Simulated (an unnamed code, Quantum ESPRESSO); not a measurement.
# Fitting the PBEsol energy curve of CsCaF3

```cif
data_structure
_symmetry_space_group_name_H-M 'P 1'
_symmetry_Int_Tables_number 1
_cell_length_a 4.5205
_cell_length_b 4.5205
_cell_length_c 4.5205
_cell_angle_alpha 90.000
_cell_angle_beta 90.000
_cell_angle_gamma 90.000
_cell_volume 92.38
loop_
_atom_site_label
_atom_site_type_symbol
_atom_site_fract_x
_atom_site_fract_y
_atom_site_fract_z
_atom_site_occupancy
Cs1 Cs 0.00000 0.00000 0.00000 1
Ca1 Ca 0.50000 0.50000 0.50000 1
F1 F 0.50000 0.50000 0.00000 1
F2 F 0.50000 0.00000 0.50000 1
F3 F 0.00000 0.50000 0.50000 1
```

The cell comes from a database or a generator and needn't be the stable form of this composition.

The cell was scaled at fixed shape and fractions and run with Quantum ESPRESSO, GBRV 1.5 PBEsol, cutoff 612 eV; PBEsol, k mesh 6 × 6 × 6 on the cell of 5 atoms, fermi-dirac occupations of 0.05 eV, no spin polarisation, no spin-orbit coupling. Energies are those that the program minimises, any entropy of the smearing included.

| V (Å³/atom) | energy over the lowest row (meV/atom) |
| --- | --- |
| 17.3671 | 5.602 |
| 17.7366 | ? |
| 18.1061 | 0.000 |
| 18.4756 | 1.134 |
| 18.8451 | 4.506 |
| 19.2146 | 9.865 |
| 19.5841 | 16.982 |

Q: Fit the third-order Birch-Murnaghan form, give V0, B0 and B′, and predict the energy left open.

A: With y = (V0/V)^(2/3), E = E0 + (9 V0 B0/16) [(y - 1)³ B′ + (y - 1)² (6 - 4y)]. Least squares through the rows shown give V0 = 18.1169 Å³/atom, E0 = -0.002 meV, B0 = 53.30 GPa (1 eV/Å³ = 160.218 GPa) and B′ = 4.84, with a largest miss of 0.001 meV. At V = 17.7366 the form with these constants gives 1.382 meV; the run gave 1.385 meV an atom. Other set-ups at this level, from all their volumes (Å³/atom, GPa): unnamed code, all-electron LAPW, scalar-relativistic: V0 18.142, B0 53.24.

Wall time with 5 atoms in the input: PBEsol equation of state in the unnamed code, 59 s on 4 threads of Arm Neoverse V1. The hosts were shared, and the unnamed code was a development build. The version of Quantum ESPRESSO was 7.5.
